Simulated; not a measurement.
## H₈PtO₆, one structure, two calculations

Cell: a computed structure from the Materials Project (it need not be an observed phase).

```
H Pt O
1.0
     5.59898    0.00000    0.00000
     0.83172    5.59139    0.00000
     0.50723    0.13743    7.38742
H Pt O
16 2 12
Direct
  0.72374 0.12554 0.74811
  0.42241 0.20680 0.87931
  0.08707 0.37809 0.67388
  0.40137 0.10100 0.16173
  0.51658 0.82040 0.17017
  0.14930 0.44742 0.34253
  0.86730 0.59287 0.35176
  0.62761 0.74899 0.91575
  0.45627 0.44770 0.49246
  0.46192 0.44740 0.99872
  0.73990 0.60111 0.60579
  0.12649 0.80921 0.80052
  0.17530 0.75021 0.50965
  0.85233 0.13891 0.22614
  0.97459 0.00866 0.02205
  0.94418 0.04477 0.47758
  0.49846 0.00256 0.49995
  0.99180 0.47748 0.00337
  0.57845 0.04288 0.75807
  0.93149 0.40324 0.74948
  0.40905 0.95349 0.24041
  0.02887 0.56257 0.27039
  0.64235 0.63358 0.01954
  0.32475 0.34446 0.49252
  0.34991 0.31689 0.99212
  0.65837 0.65468 0.49278
  0.10854 0.78857 0.93574
  0.17672 0.89189 0.58214
  0.87219 0.16083 0.08076
  0.80420 0.13061 0.41246
```

Atoms are numbered from 1 in the order listed; like atoms form one site, named after its first atom.

First run. Level of theory: DFT, PBE, plane waves and PAW, scalar-relativistic, 420 eV cutoff, Γ-centred 5×5×4 k-points, Fermi–Dirac smearing 0.02 eV.

```tsv
site	atom	V_zz (10²¹ V/m²)	η
H13	13	4.00	0.10
H14	14	1.09	0.15
Pt17	17	14.73	0.41
Pt18	18	12.89	0.93
O19	19	-12.73	0.60
O20	20	-14.51	0.73
O21	21	-13.87	0.16
O22	22	-13.09	0.08
O23	23	-12.40	0.64
O24	24	-12.08	0.62
O25	25	-10.26	0.07
O26	26	-11.34	0.80
O28	28	-13.04	0.66
O29	29	-11.78	0.25
```

Second run. The same atoms and settings, except that the functional is r2SCAN and the cutoff is 500 eV.

**Question.** What does the second run give?

**Answer.** 

```csv
site,atom,V_zz,η,change of V_zz
H13,13,3.93,0.10,-0.07
H14,14,0.98,0.17,-0.11
Pt17,17,14.56,0.40,-0.17
Pt18,18,12.77,0.92,-0.12
O19,19,-13.00,0.60,-0.27
O20,20,-14.89,0.71,-0.38
O21,21,-14.02,0.20,-0.15
O22,22,-13.22,0.08,-0.13
O23,23,-12.69,0.63,-0.29
O24,24,-12.26,0.61,-0.18
O25,25,-10.44,0.03,-0.18
O26,26,-11.66,0.78,-0.32
O28,28,-13.44,0.67,-0.40
O29,29,-11.89,0.23,-0.11
```

The largest change of V_zz is on O28, from -13.04 to -13.44. In per cent, |V_zz| changes by -10 to -2 on H, -1 on Pt, +1 to +3 on O (all sites that start above 0.5). The table leaves out 16 of the 30 sites, with |V_zz| up to 14.04; their tensors move by 0.31 at most along any direction. The statements above cover all sites.

Spin–orbit coupling is left out, which by the program's warning shifts gradients at and beside heavy atoms such as Pt by some per cent, and by up to a factor of two. The lattice is static: at room temperature water may turn and average the couplings of its hydrogen.
For the second run: At this cell the r2SCAN pressure is -5 GPa, so with r2SCAN the cell would shrink if it were relaxed. The entry's cell may itself be off. The largest force is 0.6 eV/Å, so the atoms aren't at the calculated equilibrium and relaxing them would move these values. With these PAW files V_zz is typically within 2 to 3 % of all-electron values, but misses above 10 % occur on Pt.

Of two timed runs behind this (inputs of 30 atoms), the shorter needed 2.6 min of wall time and the longer 4.8 min, on one thread of Arm Neoverse V2. Launch command: `dft run input.yaml --threads 1 --pin off --max-ram 2560MiB --backend cpu --events-out ev --progress --plain --runs-dir out`. The hosts were shared, so the times are rough. The program was a development build.
